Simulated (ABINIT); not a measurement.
Runs of ABINIT 10.8.3 (patched build) on LaS. The structure is cubic, space group Fm-3m (No. 225). The conventional cell has a = 5.854 Å, b = 5.854 Å, c = 5.854 Å, α = 90.00°, β = 90.00°, γ = 90.00°. La (site symmetry m-3m) has 6 S at 2.93 Å as nearest neighbours. S (site symmetry m-3m) is surrounded by 6 La at 2.93 Å. 

```csv
task,level,potentials or basis,k mesh,cutoff (eV),fine-grid cutoff,mesh quality,gap on the mesh (eV),pressure (GPa)
band structure,rPW86PBE,JTH PAW PBE v2.0,8 × 8 × 8,544,1088.46 eV,not flagged,none,5.6
band structure,LDA,JTH PAW LDA v2.0,8 × 8 × 8,680,1278.94 eV,not flagged,none,-3.5
band structure,WC,JTH PAW PBE v2.0,8 × 8 × 8,544,1088.46 eV,not flagged,none,-1.6
band structure,BLYP,JTH PAW PBE v2.0,8 × 8 × 8,544,1088.46 eV,not flagged,none,(b)
band structure,RPBE,JTH PAW PBE v2.0,8 × 8 × 8,544,1088.46 eV,not flagged,none,3.3
single point,PBE,JTH PAW PBE v2.0,3 × 3 × 3,544,1088.46 eV,coarse,none,2.2
single point,r2SCAN,JTH PAW PBE v2.0,6 × 6 × 6,653,1251.72 eV,not flagged,none,(a)
```

Alike in all rows: no spin polarisation; cell as given; smearing fermi-dirac 0.05 eV.

**Question.** Fill in the values left out.

**Answer.** (a) 1.8; (b) 6.0.

Caveats: some runs use coarse meshes; the PAW data sets were made with another functional, which shifts forces and pressure a little (some runs); spin-orbit coupling is left out, which moves the levels of the heavy elements (some runs).

A k mesh can miss the band edges, and the runs leave out spin-orbit coupling on La.

A gap of «none» marks a metal or a gap under the smearing width.

Wall-clock times with 2 atoms in the input: PBE single point, 5.8 s; r2SCAN single point, 52 s; WC band structure, 56 s; RPBE band structure, 58 s; rPW86PBE band structure, 60 s; BLYP band structure, 64 s; LDA band structure, 85 s. They ran on one thread of Arm Neoverse V2. Launch command: `abinit run.abi > log 2>&1`. Each time covers all that its run computed. The hosts were shared with other jobs.
